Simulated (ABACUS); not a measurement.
# Li2Se (Fm-3m) in ABACUS: reference runs

Reference runs on Li2Se: the cell as given and a disturbed copy.

Everything below comes from runs of ABACUS 3.10.1. Logs are shortened: lines on timing, memory, paths and dates and some standing lists are left out, and cuts for length are marked.

## (1) The structure

The structure is cubic, space group Fm-3m (No. 225). Conventional cell: a = 6.005 Å, b = 6.005 Å, c = 6.005 Å, α = 90.00°, β = 90.00°, γ = 90.00°. Se (site symmetry m-3m) is surrounded by 8 Li at 2.60 Å. Around Li (site symmetry -43m) lie 4 Se at 2.60 Å.

## (2) Single point, PBE

Contents of INPUT:

```
INPUT_PARAMETERS
suffix              Li2Se
calculation         scf
basis_type          pw
pseudo_dir          ./
symmetry            1
dft_functional      pbe
ecutwfc             87
pseudo_rcut         10
nspin               1
nbands              15
ks_solver           dav
smearing_method     fd
smearing_sigma      0.00367493
scf_thr             1e-08
scf_nmax            100
mixing_type         broyden
mixing_beta         0.7
cal_force           1
cal_stress          1
kpar                4
```

Contents of STRU:

```
ATOMIC_SPECIES
Se 78.9710 Se.upf
Li 6.9400 Li.upf

LATTICE_CONSTANT
1.8897261246

LATTICE_VECTORS
0.0000000000 3.0025000000 3.0025000000
3.0025000000 0.0000000000 3.0025000000
3.0025000000 3.0025000000 0.0000000000

ATOMIC_POSITIONS
Direct

Se
0.0
1
0.0000000000 0.0000000000 0.0000000000 1 1 1

Li
0.0
2
0.7500000000 0.7500000000 0.7500000000 1 1 1
0.2500000000 0.2500000000 0.2500000000 1 1 1
```

Contents of KPT:

```
K_POINTS
0
Gamma
8 8 8 0 0 0
```

Potentials or basis: PseudoDojo NC SR 0.4.1 PBE standard, plane waves.

Run with:

```console
$ OMP_NUM_THREADS=1 mpirun -np 4 abacus > log
```

running log:

```text
ABACUS v3.10.1

               Atomic-orbital Based Ab-initio Computation at UStc

 ------------------------------------------------------------------------------------

 READING GENERAL INFORMATION
                           global_out_dir = OUT.Li2Se/
                           global_in_card = INPUT
                               pseudo_dir = ./
                              orbital_dir =
                                    DSIZE = 4
                                    GSIZE = 1
[... 5 lines left out ...]

 READING ATOM TYPE 1
                               atom label = Se
                      L=0, number of zeta = 1
                      L=1, number of zeta = 1
                      L=2, number of zeta = 1
             number of atom for this type = 1

 READING ATOM TYPE 2
                               atom label = Li
                      L=0, number of zeta = 1
                      L=1, number of zeta = 1
                      L=2, number of zeta = 1
             number of atom for this type = 2

                        TOTAL ATOM NUMBER = 3
DIRECT COORDINATES
    atom                   x                   y                   z     mag                  vx                  vy                  vz
taud_Se1            0.0000000000        0.0000000000        0.0000000000  0.0000        0.0000000000        0.0000000000        0.0000000000
taud_Li1            0.7500000000        0.7500000000        0.7500000000  0.0000        0.0000000000        0.0000000000        0.0000000000
taud_Li2            0.2500000000        0.2500000000        0.2500000000  0.0000        0.0000000000        0.0000000000        0.0000000000

                          Volume (Bohr^3) = 365.322
                             Volume (A^3) = 54.135

 Lattice vectors: (Cartesian coordinate: in unit of a_0)
                   +0             +3.0025             +3.0025
              +3.0025                  +0             +3.0025
              +3.0025             +3.0025                  +0
 Reciprocal vectors: (Cartesian coordinate: in unit of 2 pi/a_0)
            -0.166528           +0.166528           +0.166528
            +0.166528           -0.166528           +0.166528
            +0.166528           +0.166528           -0.166528
 The esolver type has been set to : ksdft_pw

                PAO radial cut off (Bohr) = 10

 Read in pseudopotential file is Se.upf
                     pseudopotential type = NC
          exchange-correlation functional = PBE
                 nonlocal core correction = 1
                        valence electrons = 16
                                     lmax = 2
                           number of zeta = 3
                     number of projectors = 6
                           L of projector = 0
[... 5 lines left out ...]
                PAO radial cut off (Bohr) = 10

 Read in pseudopotential file is Li.upf
[... 189 lines left out ...]

 -------------------------------------------
 SELF-CONSISTENT
 -------------------------------------------
                                 init_chg = atomic

 PW ALGORITHM --------------- ION=   1  ELEC=   1--------------------------------
 Notice: Threshold on eigenvalues was too large.
 hsover_error=0.22 > DRHO=0.0524933
 Origin diag ethr = 0.01
 New diag ethr = 0.000238606

 Density error is 0.0526756117087
                          Error Threshold = 0.000238606007304
----------------------------------------------------------
     Energy           Rydberg                 eV
----------------------------------------------------------
 E_KohnSham     -271.5601690824      -3694.7656493644
 E_Harris       -269.3193257120      -3664.2774112012
 E_Fermi        0.3381756350         4.6011155605
----------------------------------------------------------
[... 75 lines left out ...]
 Density error is 3.21760482203e-10
                          Error Threshold = 5.05779238975e-11
----------------------------------------------------------
     Energy           Rydberg                 eV
----------------------------------------------------------
 E_KohnSham     -271.5693841092      -3694.8910262361
 E_KS(sigma->0) -271.5693841092      -3694.8910262361
 E_Harris       -271.5695306500      -3694.8930200263
 E_band         -43.1060342232       -586.4876836192
 E_one_elec     -180.2878912158      -2452.9426009396
 E_Hartree      90.0106512984        1224.6577383497
 E_xc           -55.2907669366       -752.2694771275
 E_Ewald        -126.0013772552      -1714.3366865187
 E_entropy(-TS) -0.0000000000        -0.0000000000
 E_descf        0.0000000000         0.0000000000
 E_exx          0.0000000000         0.0000000000
 E_Fermi        0.3848763224         5.2365110099
----------------------------------------------------------

 charge density convergence is achieved
 final etot is -3694.8910262 eV
 EFERMI = 5.2365110099 eV

 STATE ENERGY(eV) AND OCCUPATIONS    NSPIN == 1
 1/8 kpoint (Cartesian) = 0.0000 0.0000 0.0000 (5029 pws)
       1       -42.0566     0.00390625
       2       -42.0566     0.00390625
       3       -42.0566     0.00390625
       4       -42.0508     0.00390625
       5       -42.0508     0.00390625
       6       -41.0769     0.00390625
       7       -41.0531     0.00390625
       8       -7.79248     0.00390625
       9        3.60078     0.00390625
      10        3.60078     0.00390625
      11        3.60078     0.00390625
      12        6.97842    2.89549e-18
      13        9.23136    7.81434e-38
      14        9.23136    7.81434e-38
      15        9.23136    7.81434e-38
[... 71 lines left out ...]
       2       -42.0565      0.0234375
       3       -42.0565      0.0234375
       4       -42.0508      0.0234375
       5       -42.0508      0.0234375
       6       -41.0757      0.0234375
       7       -41.0540      0.0234375
       8       -7.72837      0.0234375
       9        3.04229      0.0234375
      10        3.32220      0.0234375
      11        3.32220      0.0234375
      12        7.63291    3.58964e-23
      13        9.30962    9.80134e-38
      14        9.74013    1.78621e-41
      15        9.74013    1.78621e-41

[... levels at 2 further k points ...]

------------------------------------------------------------------------------------------
 TOTAL-FORCE (eV/Angstrom)
------------------------------------------------------------------------------------------
                       Se1         0.0000000000         0.0000000000         0.0000000000
                       Li1         0.0000000000         0.0000000000         0.0000000000
                       Li2         0.0000000000         0.0000000000         0.0000000000
------------------------------------------------------------------------------------------

----------------------------------------------------------------
 TOTAL-STRESS (KBAR)
----------------------------------------------------------------
         0.3246219748        -0.0000000000         0.0000000000
        -0.0000000000         0.3246219748         0.0000000000
        -0.0000000000         0.0000000000         0.3246219748
----------------------------------------------------------------
 TOTAL-PRESSURE: 0.324622 KBAR

 --------------------------------------------
 !FINAL_ETOT_IS -3694.8910262360755041 eV
 --------------------------------------------
```

stdout:

```text
ABACUS
v3.10.1

               Atomic-orbital Based Ab-initio Computation at UStc

[... 36 lines left out ...]
----------------------------------------------------------------
 TOTAL-STRESS (KBAR)
----------------------------------------------------------------
         0.3246219748        -0.0000000000         0.0000000000
        -0.0000000000         0.3246219748         0.0000000000
        -0.0000000000         0.0000000000         0.3246219748
----------------------------------------------------------------
 TOTAL-PRESSURE: 0.324622 KBAR
```

It took 8.5 s on 4 MPI ranks of Intel Xeon Platinum 8488C (Sapphire Rapids), shared host; peak memory 0.44 GiB.

Results:

```yaml
Free_energy: -3694.8910 eV
Pressure: 0.0 GPa
Band_gap_on_the_k_mesh: 2.98 eV, indirect (least direct gap 3.38 eV)
```

Levels at points of the mesh, in eV from the valence-band top:
| k point | band 8 | band 9 | band 10 | band 11 | band 12 | band 13 |
| --- | --- | --- | --- | --- | --- | --- |
| (0.00, 0.00, 0.00) | -11.39 | 0.00 | 0.00 | 0.00 | 3.38 | 5.63 |
| (0.50, 0.50, 0.50) | -11.03 | -2.90 | -0.52 | -0.52 | 5.10 | 5.97 |
| (0.50, 0.50, 0.00) | -10.92 | -2.27 | -1.43 | -1.43 | 2.98 | 6.17 |

A k mesh can miss the band edges. A hybrid or GW would open this gap; PBE tends to underestimate it.

## (3) Single point, PBE (atoms moved at random, drawn with an rms of 0.05 Å)

INPUT is that of step 2.

Contents of STRU:

```
ATOMIC_SPECIES
Se 78.9710 Se.upf
Li 6.9400 Li.upf

LATTICE_CONSTANT
1.8897261246

LATTICE_VECTORS
0.0000000000 3.0025000000 3.0025000000
3.0025000000 0.0000000000 3.0025000000
3.0025000000 3.0025000000 0.0000000000

ATOMIC_POSITIONS
Direct

Se
0.0
1
-0.0024310000 -0.0091970000 0.0037410000 1 1 1

Li
0.0
2
0.7522210000 0.7546680000 0.7480550000 1 1 1
0.2524520000 0.2424120000 0.2613360000 1 1 1
```

KPT is that of step 2.

Potentials or basis: PseudoDojo NC SR 0.4.1 PBE standard, plane waves.

Run with:

```console
$ OMP_NUM_THREADS=1 mpirun -np 4 abacus > log
```

running log:

```text
ABACUS v3.10.1

               Atomic-orbital Based Ab-initio Computation at UStc

 ------------------------------------------------------------------------------------

 READING GENERAL INFORMATION
                           global_out_dir = OUT.Li2Se/
                           global_in_card = INPUT
                               pseudo_dir = ./
                              orbital_dir =
                                    DSIZE = 4
                                    GSIZE = 1
[... 5 lines left out ...]

 READING ATOM TYPE 1
                               atom label = Se
                      L=0, number of zeta = 1
                      L=1, number of zeta = 1
                      L=2, number of zeta = 1
             number of atom for this type = 1

 READING ATOM TYPE 2
                               atom label = Li
                      L=0, number of zeta = 1
                      L=1, number of zeta = 1
                      L=2, number of zeta = 1
             number of atom for this type = 2

                        TOTAL ATOM NUMBER = 3
DIRECT COORDINATES
    atom                   x                   y                   z     mag                  vx                  vy                  vz
taud_Se1            0.9975690000        0.9908030000        0.0037410000  0.0000        0.0000000000        0.0000000000        0.0000000000
taud_Li1            0.7522210000        0.7546680000        0.7480550000  0.0000        0.0000000000        0.0000000000        0.0000000000
taud_Li2            0.2524520000        0.2424120000        0.2613360000  0.0000        0.0000000000        0.0000000000        0.0000000000

                          Volume (Bohr^3) = 365.322
                             Volume (A^3) = 54.135

 Lattice vectors: (Cartesian coordinate: in unit of a_0)
                   +0             +3.0025             +3.0025
              +3.0025                  +0             +3.0025
              +3.0025             +3.0025                  +0
 Reciprocal vectors: (Cartesian coordinate: in unit of 2 pi/a_0)
            -0.166528           +0.166528           +0.166528
            +0.166528           -0.166528           +0.166528
            +0.166528           +0.166528           -0.166528
 The esolver type has been set to : ksdft_pw

                PAO radial cut off (Bohr) = 10

 Read in pseudopotential file is Se.upf
                     pseudopotential type = NC
          exchange-correlation functional = PBE
                 nonlocal core correction = 1
                        valence electrons = 16
                                     lmax = 2
                           number of zeta = 3
                     number of projectors = 6
                           L of projector = 0
[... 5 lines left out ...]
                PAO radial cut off (Bohr) = 10

 Read in pseudopotential file is Li.upf
                     pseudopotential type = NC
          exchange-correlation functional = PBE
                 nonlocal core correction = 0
                        valence electrons = 3
                                     lmax = 1
                           number of zeta = 2
                     number of projectors = 4
                           L of projector = 0
                           L of projector = 0
                           L of projector = 1
                           L of projector = 1
     initial pseudo atomic orbital number = 13

 SETUP THE ELECTRONS NUMBER
            electron number of element Se = 16
      total electron number of element Se = 16
            electron number of element Li = 3
      total electron number of element Li = 6
            AUTOSET number of electrons:  = 22
                           occupied bands = 11
                                   NBANDS = 15
                                   NLOCAL = 27

%%%%%%%%%%%%%%%%%%%%%%%%%%%%%%%%%%%%%%%%%%%%%%%%%%%%%%%%%%%%%%%%%%%%%%%%%%%%%%%%%%%%%%%%%%%%%%%%%%%%%%%%%%
 Warning: the number of valence electrons in pseudopotential > 6 for Se: [Ar] 3d10 4s2 4p4
[... 131 lines left out ...]
     PROC   COLUMNS(POT)             PW
        1            433           5985
 --------------- sum -------------------
        1            433           5985

 SETUP NONLOCAL PSEUDOPOTENTIALS IN PLANE WAVE BASIS
 Se non-local projectors:
 projector 1 L=0
 projector 2 L=0
 projector 3 L=1
 projector 4 L=1
 projector 5 L=2
 projector 6 L=2
 Li non-local projectors:
 projector 1 L=0
 projector 2 L=0
 projector 3 L=1
 projector 4 L=1
      TOTAL NUMBER OF NONLOCAL PROJECTORS = 34

 Init Non-Local PseudoPotential table :
 Init Non-Local-Pseudopotential done.

                                     npwx = 5029

 Make real space PAO into reciprocal space.
       max mesh points in Pseudopotential = 1001
     dq(describe PAO in reciprocal space) = 0.01
                                    max q = 1124

 number of pseudo atomic orbitals for Se is 3
WARNING: norm of atomic wavefunction # 3 of atomic type Se is 0.999991, renormalized

 number of pseudo atomic orbitals for Li is 2
WARNING: norm of atomic wavefunction # 2 of atomic type Li is 0.997717, renormalized

 -------------------------------------------
 SELF-CONSISTENT
 -------------------------------------------
                                 init_chg = atomic

 PW ALGORITHM --------------- ION=   1  ELEC=   1--------------------------------
 Notice: Threshold on eigenvalues was too large.
 hsover_error=0.22 > DRHO=0.0527246
 Origin diag ethr = 0.01
 New diag ethr = 0.000239657

 Density error is 0.0529202299358
                          Error Threshold = 0.000239657395692
----------------------------------------------------------
     Energy           Rydberg                 eV
----------------------------------------------------------
 E_KohnSham     -271.5596994403      -3694.7592595559
 E_Harris       -269.3124736696      -3664.1841843821
 E_Fermi        0.3485397760         4.7421269334
----------------------------------------------------------
[... 63 lines left out ...]
 Density error is 7.46763767853e-09
                          Error Threshold = 1.37614798958e-10
----------------------------------------------------------
     Energy           Rydberg                 eV
----------------------------------------------------------
 E_KohnSham     -271.5689520425      -3694.8851476663
 E_KS(sigma->0) -271.5689520425      -3694.8851476663
 E_Harris       -271.5682229656      -3694.8752280673
 E_band         -43.1065327491       -586.4944664120
 E_one_elec     -180.3131779504      -2453.2866446133
 E_Hartree      90.0238405099        1224.8371867780
 E_xc           -55.2913193989       -752.2769937631
 E_Ewald        -125.9882952031      -1714.1586960679
 E_entropy(-TS) -0.0000000000        -0.0000000000
 E_descf        0.0000000000         0.0000000000
 E_exx          0.0000000000         0.0000000000
 E_Fermi        0.3873997237         5.2708436454
----------------------------------------------------------

 charge density convergence is achieved
 final etot is -3694.8851477 eV
 EFERMI = 5.2708436454 eV

 STATE ENERGY(eV) AND OCCUPATIONS    NSPIN == 1
 1/65 kpoint (Cartesian) = 0.0000 0.0000 0.0000 (5029 pws)
       1       -42.0581     0.00390625
       2       -42.0568     0.00390625
       3       -42.0553     0.00390625
       4       -42.0508     0.00390625
       5       -42.0506     0.00390625
       6       -41.0772     0.00390625
       7       -41.0532     0.00390625
       8       -7.79316     0.00390625
       9        3.55511     0.00390625
      10        3.60006     0.00390625
      11        3.63845     0.00390625
      12        6.97676    5.94811e-18
      13        9.22278    1.84361e-37
      14        9.23671    1.39524e-37
      15        9.25065    1.05575e-37
[... 71 lines left out ...]
       2       -42.0568     0.00781250
       3       -42.0554     0.00781250
       4       -42.0508     0.00781250
       5       -42.0506     0.00781250
       6       -41.0762     0.00781250
       7       -41.0539     0.00781250
       8       -7.74456     0.00781250
       9        2.97517     0.00781250
      10        3.46741     0.00781250
      11        3.51225     0.00781250
      12        7.47958    5.10481e-22
      13        9.42809    6.07252e-39
      14        9.44666    4.18911e-39
      15        9.62019    1.30266e-40

[... levels at 59 further k points ...]

------------------------------------------------------------------------------------------
 TOTAL-FORCE (eV/Angstrom)
------------------------------------------------------------------------------------------
                       Se1         0.0797035312         0.0601377648         0.1150629938
                       Li1        -0.0369659272         0.0241343362        -0.1130175169
                       Li2        -0.0427376040        -0.0842721010        -0.0020454769
------------------------------------------------------------------------------------------

----------------------------------------------------------------
 TOTAL-STRESS (KBAR)
----------------------------------------------------------------
         0.7454270969         1.3538963132        -0.9967821498
         1.3538963132         0.8963188849         0.0851623953
        -0.9967821498         0.0851623953         0.7329622516
----------------------------------------------------------------
 TOTAL-PRESSURE: 0.791569 KBAR

 --------------------------------------------
 !FINAL_ETOT_IS -3694.8851476662962341 eV
 --------------------------------------------
```

Wall time 58 s (4 MPI ranks of Intel Xeon Platinum 8488C (Sapphire Rapids), shared host); peak memory 0.76 GiB.

What came out:

| Item | Value |
| --- | --- |
| Free energy | -3694.8851 eV |
| Pressure | 0.1 GPa |
| Largest force | 0.152 eV/Å |
| Band gap on the k mesh | 2.94 eV, indirect (least direct gap 3.34 eV) |

Forces in eV/Å, atoms in the order of the input:
```
Se   0.080  0.060  0.115
Li  -0.037  0.024 -0.113
Li  -0.043 -0.084 -0.002
```
